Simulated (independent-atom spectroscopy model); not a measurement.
**X-ray fluorescence of Cr₂FeO₄**

Material: Cr₂FeO₄, density 5.06 g/cm³ (from a cell in the Crystallography Open Database). Calculated with the Sherman equation for a thick sample under monochromatic light: primary fluorescence only, ideal detector. Only a fixed set of main lines is modelled (Kα, Kβ; from Sc Lℓ, Lη, Lα, Lβ1-4,6,15, Lγ1-3; from Gd Mα and Mβ, which are rough), and Siegbahn partners within 80 eV are merged at their weighted mean. Lines under 1 keV or 0.3 % are left out.

Conditions: 30 keV photons, incidence 60°, take-off 40° from the surface.

| energy (keV) | assignment | relative intensity | depth (μm) |
| --- | --- | --- | --- |
| 5.412 | Cr Kα1,2 | 100.0 | 15 |
| 5.947 | Cr Kβ1,3 | 16.5 | 20 |
| 6.400 | Fe Kα1,2 | 27.1 | 4.9 |
| 7.058 | Fe Kβ1,3 | 4.6 | 6.3 |

The depth is the 1/e sampling depth of each line in this geometry.

No peak is listed for O: its lines are not excited, lie outside the range or fall under the cut.
